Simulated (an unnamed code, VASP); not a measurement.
**One calculation of MgH2O2, two programs**

```
Mg H O
1.0
     3.38203    0.00000    0.00000
    -1.69101    2.92892    0.00000
     0.00000    0.00000    4.72317
Mg H O
1 2 2
Cartesian
  0.0000 0.0000 0.0000
  1.6910 0.9763 2.7546
  0.0000 1.9526 1.9686
  1.6910 0.9763 3.7254
  0.0000 1.9526 0.9978
```

Alike in both runs: task single point; functional PBE; k mesh 12 × 12 × 6; occupations gaussian, width 0.02 eV; no spin polarisation.

```csv
,VASP,unnamed code
version,VASP 6.6.1,unnamed code
potentials or method,"VASP PAW PBE potentials, release 64 (Mg, H, O)","scalar-relativistic, plane waves, PAW"
plane-wave cutoff (eV),520,420
valence electrons in the cell,16,24
```

The unnamed code gave:

| Item | Value |
| --- | --- |
| gap on the k mesh at the Fermi level (eV) | 3.79 |
| least direct gap on the mesh (eV) | 3.79 |
| pressure (GPa) | -6.0 |
| largest component of the traceless stress (GPa) | 6.00 |
| rms of the force components (eV/Å) | 0.000 |

Q: Estimate VASP's values.

A: gap on the k mesh at the Fermi level (eV): 3.76; least direct gap on the mesh (eV): 3.76; pressure (GPa): -6.2; largest component of the traceless stress (GPa): 6.75; rms of the force components (eV/Å): 0.064.

Atom by atom the forces differ by 0.064 eV/Å (rms over components). The functional is the same, so the differences come from potentials, cutoffs and numerics. The two sets of potentials don't hold the same shells in valence.

A k mesh can miss the band edges. Expect the measured gap to be larger: semilocal functionals such as PBE lack the derivative discontinuity.

How long it took:

|  | VASP | unnamed code |
| --- | --- | --- |
| wall time | not given | 3.3 s |
| run on | 1 core | 1 thread |
| processor | Intel Xeon Platinum 8488C (Sapphire Rapids) | Intel Xeon 6975P-C (Granite Rapids) |
| launch command | `mpirun -np 1 vasp_std > vasp.out` | `dft run input.yaml --threads 1 --pin off --max-ram 2560MiB --backend cpu --events-out ev --progress --plain --runs-dir out` |

Each run was timed once on a host shared with other jobs, which can slow it. A run may also have computed things that aren't shown. The unnamed code was a development build. These times show the scale of the cost.
